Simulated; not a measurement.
**Moments of NiAg2O2 against volume**

Level of theory: DFT PBEsol, scalar-relativistic, plane waves, PAW.

```
Ni Ag O
1.0
     1.45965    0.84273    8.01033
    -1.45965    0.84273    8.01033
     0.00000   -1.68546    8.01033
Ni Ag O
1 2 2
Direct
  0.00000 0.00000 0.00000
  0.21395 0.21395 0.21395
  0.78605 0.78605 0.78605
  0.37589 0.37589 0.37589
  0.62411 0.62411 0.62411
```

- plane-wave cutoff: 420 eV
- Γ-centred k-mesh: 15×15×15
- occupation rule: Gaussian smearing, 0.1 eV
- list of starting moments (μB, in atom order): 2 0 0 0 0
- check for lower electronic states after the SCF: off

The cell is scaled evenly at fixed fractional positions, V₀ being the volume of the cell shown; start: ferromagnetic. The states are those that the runs reached from these starts; a lower one can exist. Energies are extrapolated to zero smearing.

Site moments are spin moments in atom-centred spheres that scale with the neighbour distance.

| V/V₀ | E above lowest (meV/atom) | P (GPa) | cell moment (μB) | site moments (μB) |
| --- | --- | --- | --- | --- |
| 0.800 | 304.9 | 57.3 | 0.65 | Ni +0.46, O +0.06 (×2) |
| 0.860 | 114.2 | 30.6 | 0.69 | Ni +0.50, O +0.06 (×2) |
| 0.920 | 22.1 | 12.2 | 0.74 | Ni +0.55, O +0.06 (×2) |
| 0.960 | 0.0 | 3.2 | 0.77 | Ni +0.58, O +0.06 (×2) |
| 1.000 | 1.4 | -3.8 | 0.80 | Ni +0.61, O +0.05 (×2) |

3 further runs of this set didn't finish or converge.

Cost: 5 runs of about 13 core-minutes in all, on Intel Xeon Platinum 8375C (Ice Lake) (shared hosts).